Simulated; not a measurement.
# Nb: the crystal squeezed far

How does Nb (bcc type) answer strong compression? Methods of the runs shown: PAW. Its runs: cell relaxed at zero pressure (PAW); volume scaled by 1 (PAW and PAW (partial_waves polarizable)); volume scaled by 0.94 (PAW and PAW (cutoff 250 eV)); volume scaled by 0.88 (PAW); volume scaled by 0.8 (PAW); volume scaled by 0.72 (PAW); volume scaled by 0.64 (PAW); volume scaled by 0.55 (PAW); volume scaled by 0.45 (PAW and PAW (level accurate)).

Program: an electronic-structure code. Level of theory: DFT r²SCAN, with the methods named in each step. These are calculated values, not measurements.

### Step 1. The system as given

The structure is cubic, space group Im-3m (No. 229). The conventional cell has a = 3.301 Å, b = 3.301 Å, c = 3.301 Å, α = 90.00°, β = 90.00°, γ = 90.00°. Around Nb (site symmetry m-3m) lie 8 Nb at 2.86 Å.

Coordinates:

```cif
data_structure
_symmetry_space_group_name_H-M 'P 1'
_symmetry_Int_Tables_number 1
_cell_length_a 2.8585
_cell_length_b 2.8585
_cell_length_c 2.8585
_cell_angle_alpha 109.471
_cell_angle_beta 109.471
_cell_angle_gamma 109.471
_cell_volume 17.98
loop_
_atom_site_label
_atom_site_type_symbol
_atom_site_fract_x
_atom_site_fract_y
_atom_site_fract_z
_atom_site_occupancy
Nb1 Nb 0.00000 0.00000 0.00000 1
```

Whether this phase is the stable one at these pressures isn't tested.

### Step 2. Cell relaxed at zero pressure, PAW

The input, input.yaml:

```yaml
crystal:
  lattice:
    - [-1.6503519298, 1.6503519298, 1.6503519298]
    - [1.6503519298, -1.6503519298, 1.6503519298]
    - [1.6503519298, 1.6503519298, -1.6503519298]
  atoms:
    - { symbol: Nb, position: [0.0, 0.0, 0.0] }
kpoints:
  mp_grid: { grid: [18, 18, 18] }
scf:
  occupations: { method: fermi_dirac, width: 0.1 }
hamiltonian:
  xc: r2scan
  pseudopotentials: { kind: paw }
output:
  forces: true
  stress: true
relax:
  f_tol: 0.005
  max_steps: 40
  cell: {}
```

Run with:

```console
> dft run input.yaml --threads 1 --pin off --max-ram 2048MiB --backend cpu --events-out ev --progress --plain --runs-dir out
```

The runs that follow: Volume scaled by 1, PAW; Volume scaled by 1, PAW (partial_waves polarizable); Volume scaled by 0.94, PAW; Volume scaled by 0.94, PAW (cutoff 250 eV); Volume scaled by 0.88, PAW; Volume scaled by 0.8, PAW; Volume scaled by 0.72, PAW; Volume scaled by 0.64, PAW; Volume scaled by 0.55, PAW; Volume scaled by 0.45, PAW; Volume scaled by 0.45, PAW (level accurate).

Before running it: what results should come out? Wanted: PAW pressure at 0.45 of the volume; PAW; fitted bulk modulus at zero pressure.

As calculated:

```
                                           quantity      value
                 PAW pressure at 0.45 of the volume  605.2 GPa
PAW (level accurate) pressure at 0.45 of the volume  605.3 GPa
         fitted bulk modulus at zero pressure (PAW)    164 GPa
                            its pressure derivative       3.83
```

**Reading.** At 0.45 of the starting volume PAW gives 605 GPa. A third-order Birch-Murnaghan curve fits the range only roughly (B₀ = 164 GPa, B′ = 3.83, misfit at most 4.59 GPa). A fit over so wide a range leans to the high pressures, so B₀ can be off by several per cent. No all-electron run checks these rows here, and frozen cores can fail under such compression. The ions are at rest, and the electrons smeared by 0.1 eV.

**Sources of the measured values.**

In body-centred cubic niobium, a metal bound largely by its 4d electrons, each atom has eight nearest neighbours and six more one cell edge away. X-ray diffraction on annealed rolled foil gives that edge as a = 3.301 Å [3]. EXAFS on an 8 µm foil treated in vacuum at 900 °C puts the two shells at 2.850 ± 0.005 and 3.289 ± 0.007 Å [1]. The second distance is 0.012 Å below the diffraction edge; vibration across the bond would lengthen an EXAFS distance, so it does not explain the difference. A static lattice should be smaller than one at room temperature, by roughly 0.005 Å from thermal expansion and a little more from zero-point motion.

The metallic Nb 3d₅/₂ level lies at 202.5 eV at 473 K, fitted as a weak component beneath native oxide [2].

The superconducting transition was measured here on films. Resistance gives 7.5 K for a sputtered layer on NbP, against a quoted bulk value of 9.3 K [4], and 8.36 ± 0.03 K for a film on sapphire with the radiation shield closed, or 8.00 K with it open [5]; the sensor sat near the sample and not on the film, so these two readings differ through thermometry rather than through the film itself. The quality factor of a niobium-coated microwave cavity indicates 9 K [6]. Disorder and dissolved oxygen, which both lower the transition temperature, may contribute to the film values below that of the bulk.

Sources

[1] "High-temperature treatments of niobium under high vacuum, dilute air- and nitro­gen-atmospheres as investigated by in situ X-ray absorption spectroscopy" (2021, doi:10.1107/S1600577520013557)
[2] "Selective thermal evolution of native oxide layer in Nb and Nb3Sn-coated SRF grade Nb: An in-situ angular XPS study" (2023, arXiv:2304.06112)
[3] "Mössbauer and X-ray Studies of Radiation-Induced Processes in Nb–Zr Alloys Implanted with 57Fe Ions" (2023, doi:10.3390/ma16103813)
[4] "Conductance spectra of (Nb, Pb, In)/NbP -- superconductor/Weyl semimetal junctions" (2019, arXiv:1908.07359)
[5] "Combined Raman spectroscopy and electrical transport measurements in ultra-high vacuum down to 3.7 K" (2024, arXiv:2410.03271)
[6] "Development and characterization of Nb3Sn/Al2O3 superconducting multilayers for particle accelerators" (2021, doi:10.1038/s41598-021-87119-9)

Timing: 12 timed runs behind this took 2.8 to 22 s of wall time each (median 5.4 s), on one thread of Arm Neoverse V1. The hosts were shared with other jobs. The program was a development build.
